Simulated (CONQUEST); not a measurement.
# C under changes of volume

One of the cells (5.672 Å³/atom); the others are scaled copies at fixed shape and fractional positions:

```
C
1.0
     2.52207    0.00000    0.00000
     0.00000    2.52207    0.00000
     0.00000    0.00000    3.56674
C
4
Cartesian
  0.0000 1.2610 0.8917
  1.2610 0.0000 2.6751
  0.0000 0.0000 1.7834
  1.2610 1.2610 0.0000
```

This isn't the form of C at room conditions, which is graphite.

- Program: CONQUEST 1.3
- Functional: PBEsol
- Potentials or basis: PseudoDojo NC PBEsol, DZP, grid of 24 × 24 × 36 points
- k mesh: 10 × 10 × 8
- Occupations: fermi-dirac, width 0.05 eV
- Spin: no spin polarisation

```csv
volume (Å³/atom),energy over the lowest point (meV/atom),pressure (GPa),gap on the mesh (eV)
5.332,36.47,34.1,4.29
5.445,?,?,?
5.558,5.00,11.7,4.18
5.672,0.00,2.6,4.14
5.785,1.51,-6.6,4.09
5.899,8.96,-14.5,4.04
6.012,21.73,-21.3,3.99
```

Task: What does the run at 5.445 Å³/atom give?

Result: Energy over the lowest point 16.78 meV/atom; pressure 22.0 GPa; gap on the mesh 4.24 eV.

Worked out: A Birch-Murnaghan fit of order 3 (a polynomial in V^(-2/3)) to the other rows has its minimum at 5.70 Å³/atom with B0 = V·E''(V) = 447 GPa and B' = 3.4. It gives 16.93 meV/atom at 5.445 Å³/atom, against the run's 16.78, and -dE/dV = 22.2 GPa, against 22.0. A straight line through the other rows of the gap, of slope -2.47 eV per unit of ln V, gives 4.24 eV, against the run's 4.24.

Energies are extrapolated to zero smearing.

Caveats: the basis of atomic orbitals isn't converged, which shifts pressures, moduli and gaps; the run breaks the cell's symmetry a little.

A mesh can miss the band edges.

Timing: 7 timed runs behind this (PBEsol equation of state) took 3.3 to 4.7 min of wall time each (median 4.5 min), on one thread of Intel Xeon Platinum 8375C (Ice Lake). Launch command: `OMP_NUM_THREADS=1 Conquest`. The hosts were shared with other jobs, which can slow a run.
